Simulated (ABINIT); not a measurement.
# SbAs in ABINIT: the effect of potentials

Crystal: SbAs.

```
Sb As
1.0
     2.03271    1.17359    3.71659
    -2.03271    1.17359    3.71659
     0.00000   -2.34718    3.71659
Sb As
1 1
Direct
  0.77090 0.77090 0.77090
  0.22910 0.22910 0.22910
```

The cell is a database's computed one.

Alike in all runs:

| Item | Value |
| --- | --- |
| Program | ABINIT 10.8.3 (patched build) |
| Task | band structure |
| Functional | r2SCAN |
| k mesh | 5 × 5 × 5 |
| Occupations | fermi-dirac, width 0.05 eV |
| Spin | no spin polarisation |

| potentials | cutoff | pressure (GPa) | largest force (eV/Å) |
| --- | --- | --- | --- |
| unnamed-code PAW PBE default generated set, frozen core | 490 eV | -0.4 | 0.18 |
| JTH PAW PBE v2.0 | 517 eV | -0.5 | 0.17 |
| unnamed-code NC r2SCAN | 1469 eV | -0.4 | 0.18 |
| SG15 NC PBE v1.2 | 980 eV | -0.6 | 0.20 |
| PseudoDojo NC SR PBE v0.4.1 standard | 1361 eV | ? | ? |

Q: What does the run with potentials PseudoDojo NC SR PBE v0.4.1 standard give?

A: Pressure -0.9 GPa; largest force 0.24 eV/Å.

Caveats: all runs use coarse meshes; the PAW data sets were made with another functional, which shifts forces and pressure a little (some runs); the potentials were made for another functional, which shifts forces and pressure (some runs); the atomic spheres overlap (some runs); a meta-GGA on potentials with a model core is unreliable (some runs).

The runs don't all hold the same shells in valence.

Run times: 5 timed runs behind this (r2SCAN band structure; inputs of 2 atoms) needed 38 s to 18 min of wall time each (median 59 s), on 4 MPI ranks of Arm Neoverse V2. Launch command: `mpirun --bind-to none -np 4 abinit run.abi > log 2>&1`. The hosts were shared with other jobs, which can slow a run.
